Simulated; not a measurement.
Strain and the gap of GaAs (P6_3mc)

GaAs (P6_3mc) from a database structure, relaxed with r2SCAN in a PAW code. Space group P6_3mc (No. 186), hexagonal; conventional cell a = 3.995 Å, c = 6.583 Å, 22.75 Å³ an atom. Ga is surrounded by 4 As at 2.45–2.46 Å; As is surrounded by 4 Ga at 2.45–2.46 Å.

The axes x, y and z are those of this cell:
```yaml
crystal:
  lattice:
    - [3.99491, 0.00000, 0.00000]
    - [-1.99745, 3.45969, 0.00000]
    - [0.00000, 0.00000, 6.58303]
  atoms:
    - { symbol: Ga, position: [0.33333, 0.66667, 0.00005] }
    - { symbol: Ga, position: [0.66667, 0.33333, 0.50005] }
    - { symbol: As, position: [0.33333, 0.66667, 0.37395] }
    - { symbol: As, position: [0.66667, 0.33333, 0.87395] }
```

Unstrained: With PBE the gap is 0.469 eV and direct, at Γ. r2SCAN gives a direct gap of 0.969 eV at Γ. Meshes: PBE 12×12×4, r2SCAN 12×12×4. Strains are changes of length per length. After each strain the atoms were relaxed again with r2SCAN within the symmetry that the strain leaves, so tilts or polar shifts that break it weren't tested; points keep the names that they have in the unstrained zone. The values are computed, spin-unpolarised, and not measurements.

Changes of the least gap in eV (an overlap counts as a negative gap):
```json
{"strain": "uniaxial +2.51 % along y", "volume change (%)": "+2.5", "space group": "Cmc2_1", "PBE": "-0.228", "r2SCAN": "-0.241", "energy rise, r2SCAN (meV/atom)": "6.2"}
{"strain": "isotropic -2.92 % on every length", "volume change (%)": "-8.5", "space group": "P6_3mc", "PBE": "+0.444", "r2SCAN": "+0.343", "energy rise, r2SCAN (meV/atom)": "43.7"}
{"strain": "epitaxial +3.44 % in the xy plane, free normal strain -1.07 %", "volume change (%)": "+5.9", "space group": "P6_3mc", "PBE": "-0.387", "r2SCAN": "-0.505", "energy rise, r2SCAN (meV/atom)": "27.7"}
{"strain": "isotropic -3.29 % on every length", "volume change (%)": "-9.5", "space group": "P6_3mc", "PBE": "+0.472", "r2SCAN": "+0.374", "energy rise, r2SCAN (meV/atom)": "56.2"}
```

Uniaxial +2.51 % along y, other directions held. r2SCAN: the gap goes from 0.969 to 0.728 eV (-0.241 eV); with r2SCAN the top three valence levels at Γ, grouped 2+1 from the top over 187 meV, become 1+1+1 over 173 meV. Stress change with r2SCAN, compression positive: xx -0.99, yy -3.34, zz -0.66 GPa.

Isotropic -2.92 % on every length. r2SCAN: the gap goes from 0.969 to 1.312 eV (+0.343 eV); with r2SCAN the top three valence levels at Γ, grouped 2+1 from the top over 187 meV, become 2+1 over 226 meV. Stress change with r2SCAN, compression positive: xx +7.75, yy +7.75, zz +8.04 GPa. For r2SCAN, dE_g/d ln V = -3.9 eV over this step.

Epitaxial +3.44 % in the xy plane, free normal strain -1.07 %. PBE: the gap goes from 0.469 to 0.082 eV (-0.387 eV); least and direct gap lie within 0.04 eV, so its kind isn't settled; so small a gap is at the limit of these settings. r2SCAN: the gap goes from 0.969 to 0.464 eV (-0.505 eV); with r2SCAN the top three valence levels at Γ, grouped 2+1 from the top over 187 meV, become 1+2 over 69 meV. Stress change with r2SCAN, compression positive: xx -5.21, yy -5.21, zz +0.02 GPa.

Isotropic -3.29 % on every length. r2SCAN: the gap goes from 0.969 to 1.343 eV (+0.374 eV); with r2SCAN the top three valence levels at Γ, grouped 2+1 from the top over 187 meV, become 2+1 over 231 meV. Stress change with r2SCAN, compression positive: xx +8.97, yy +8.97, zz +9.32 GPa. For r2SCAN, dE_g/d ln V = -3.7 eV over this step.

Spin-orbit coupling is left out.

Gaps or overlaps of about a tenth of an eV are at the limit of these meshes: between the points read a gap can be smaller or closed.

The splittings at Γ are without spin-orbit coupling, which regroups them where it is of like size or larger.

Wall time of the runs with 4 atoms in the input: PBE single point (5 runs), 8.3 to 25 s each; r2SCAN single point (5 runs), 17 to 53 s each. They ran on 4 threads of Intel Xeon at 2.5 GHz (Skylake/Cascade Lake). Launch command: `dft run input.yaml --threads 4 --pin off --max-ram 4608MiB --backend cpu --events-out ev --progress --plain --runs-dir out`. This isn't a like-for-like benchmark. The hosts were shared, so the times are rough. The program was a development build.
